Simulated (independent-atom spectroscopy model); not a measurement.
## Ion backscattering of CaMg₂Bi₂

Material: CaMg₂Bi₂, density 5.691 g/cm³ (from a cell in the Crystallography Open Database). Simulated ion backscattering from a thin film (Rutherford cross sections with L'Ecuyer screening, mean atomic weights, no energy loss or resonances); ideal resolution, and atoms about as light as the ion give no peak.

Conditions: 2 MeV ⁴He ions, scattering angle 165°.

```
energy (keV)  assignment  relative intensity  kinematic factor  cross section (b/sr)
        1040          Mg                 2.0            0.5202                 0.183
        1349          Ca                 2.9            0.6743                 0.525
        1855          Bi               100.0            0.9275                  9.07
```
